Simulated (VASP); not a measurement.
Runs of VASP 6.6.1 on AgI. Symmetry: P4/nmm, No. 129, tetragonal system. Conventional cell: a = 4.471 Å, b = 4.471 Å, c = 6.645 Å, α = 90.00°, β = 90.00°, γ = 90.00°. Ag (site symmetry -4m2) is surrounded by 4 I at 2.91 Å and 4 Ag at 3.16 Å. Around I (site symmetry 4mm) lie 4 Ag at 2.91 Å. Measurements of this composition are mostly on another form, of space group No. 229.

```csv
level,cell,k mesh,smearing,gap on the mesh (eV),pressure (GPa),largest force (eV/Å)
PBE,"P4/nmm, 33.22 Å³/atom",4 × 4 × 2,gaussian 0.1 eV,1.48,0.7,-
PBE,"P4/nmm, 33.22 Å³/atom",2 × 2 × 1,gaussian 0.272114 eV,1.39,0.7,(b)
PBE,"P4/nmm, 31.39 Å³/atom",4 × 4 × 2,tetrahedron,(c),(a),0.45
PBEsol,"P4/nmm, 33.22 Å³/atom",4 × 4 × 2,gaussian 0.1 eV,1.35,-1.9,0.36
```

Alike in all rows: task single point; potentials or basis VASP PAW PBE potentials, release 64 (Ag, I); no spin polarisation; cutoff (eV) 520; the mesh is coarse, so values aren't converged.

Question: Estimate the missing entries.

Answer: (a) 2.9; (b) 0.01; (c) 1.46.

Caveats: all runs use coarse meshes; spin-orbit coupling is left out, which moves the levels of the heavy elements; this functional lacks dispersion, which binds the layers, so the pressure and a relaxed spacing across them are unreliable; the PAW data sets were made with another functional, which shifts forces and pressure a little (some runs).

A k mesh can miss the band edges, and the runs leave out spin-orbit coupling on Ag, I.

Wall times with 4 atoms in the input: PBE single point (3 runs), 14 to 29 s each; PBEsol single point, 31 s. They ran on one MPI rank of Intel Xeon 6975P-C (Granite Rapids). Launch command: `mpirun -np 1 vasp_std > vasp.out`. This isn't a like-for-like benchmark. The hosts were shared with other jobs.
